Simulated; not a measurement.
**LuNiC2: the effect of functional**

The system is LuNiC2.

```
Lu Ni C
1.0
     3.44770    0.00000    0.00000
     0.00000    2.22836    2.95700
     0.00000   -2.22836    2.95700
Lu Ni C
1 1 2
Direct
  0.00000 0.99823 0.99823
  0.50000 0.38891 0.38891
  0.50000 0.54479 0.85307
  0.50000 0.85307 0.54479
```

The cell is a database's computed one.

Alike in all runs:

| Property | Result |
| --- | --- |
| Program | unnamed code |
| Task | band structure |
| Potentials or basis | built-in PAW |
| k mesh | 6 × 6 × 6 |
| Occupations | fermi-dirac, width 0.05 eV |
| Spin | collinear spin, ferromagnetic start |
| Starting moments | [0.0, 1.0, 0.0, 0.0] μB |

Problem. One run gave: pressure -8.1 GPa; largest force 0.11 eV/Å. Which functional did it use?
A. r2SCAN
B. BLYP
C. LDA
D. PBEsol

Solution. C.

```csv
functional,cutoff,pressure (GPa),largest force (eV/Å)
LDA,420 eV,-8.1,0.11
PBEsol,420 eV,-2.4,0.14
BLYP,420 eV,11.0,0.28
r2SCAN,500 eV,0.7,0.12
```

Caveats: the PAW data sets come from PBE, with cores solved anew for the run's functional, which leaves a small shift of forces and pressure; the potentials were made for another functional, which shifts forces and pressure (some runs); the magnetic or orbital state may not be the lowest (some runs).

Not every run made on this cell is shown here.

Wall times with 4 atoms in the input: PBEsol band structure, 31 s; BLYP band structure, 31 s; LDA band structure, 39 s; r2SCAN band structure, 85 s. They ran on 2 threads of Arm Neoverse V2. This isn't a like-for-like benchmark. The hosts were shared with other jobs. The program was a development build.
